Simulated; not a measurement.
Quadrupolar parameters in ZrO2

The cell is a measured structure from the Crystallography Open Database (COD), ions relaxed with PBE at fixed cell.

```xyz
12
Lattice="5.1054 0.0000 0.0000 0.0000 5.2083 0.0000 -0.8099 0.0000 5.1911" Properties=species:S:1:pos:R:3 pbc="T T T"
Zr    1.2444    0.2142    1.0898
Zr    3.4560    2.8183    1.5057
Zr    3.0510    4.9941    4.1013
Zr    0.8395    2.3899    3.6853
O     0.1328    1.8287    1.7062
O     4.5676    4.4328    0.8893
O     4.1626    3.3796    3.4849
O    -0.2721    0.7754    4.3017
O     1.8865    3.9544    2.5050
O     2.8139    1.3503    0.0905
O     2.4090    1.2538    2.6861
O     1.4815    3.8580    5.1005
```

Atoms are numbered from 1 in the order listed; like atoms form one site, named after its first atom.

Level of theory: DFT, PBE, plane waves and PAW (field gradients read without the response of the frozen cores, which leaves them typically 4 to 6 % off), scalar-relativistic, 420 eV cutoff, Γ-centred 5×5×5 k-points, Fermi–Dirac smearing 0.02 eV.

C_Q = eQV_zz/h, which is 24.18 MHz for Q = 1 b and V_zz = 10²¹ V/m²; η = (V_xx − V_yy)/V_zz.

⁹¹Zr: I = 5/2, Q = -176.0 mb; ¹⁷O: I = 5/2, Q = -25.58 mb. Quadrupole moments are those of Pyykkö's year-2017 table.

Question: Give the quadrupolar parameters of the distinct sites.

Answer: 

```tsv
site	atoms (order as listed)	first shell	V_xx, V_yy, V_zz (10²¹ V/m²)	η	C_Q (MHz)
Zr	1, 2, 3, 4	7 O at 2.05–2.23 Å	-2.40, -3.90, 6.31	0.24	-26.8
O5	5, 6, 7, 8	3 Zr at 2.05–2.18 Å	-0.060, -1.22, 1.28	0.91	-0.793
O9	9, 10, 11, 12	4 Zr at 2.14–2.23 Å	0.060, 1.13, -1.19	0.90	0.736
```

At this cell the PBE pressure is 8 GPa, so with PBE the cell would grow if it were relaxed. Without spin–orbit coupling (the program notes it for Zr) the gradients can shift by some per cent, and by up to a factor of two, as the program warns.

The run behind this (12 atoms in its input) took 37 s (wall time) on one thread of AMD EPYC 9R14 (Zen 4), with a peak memory of 0.62 GiB. Launch command: `dft run input.yaml --threads 1 --pin off --max-ram 3072MiB --backend cpu --events-out ev --progress --plain --runs-dir out`. The host was shared, so the time is rough. The program was a development build.
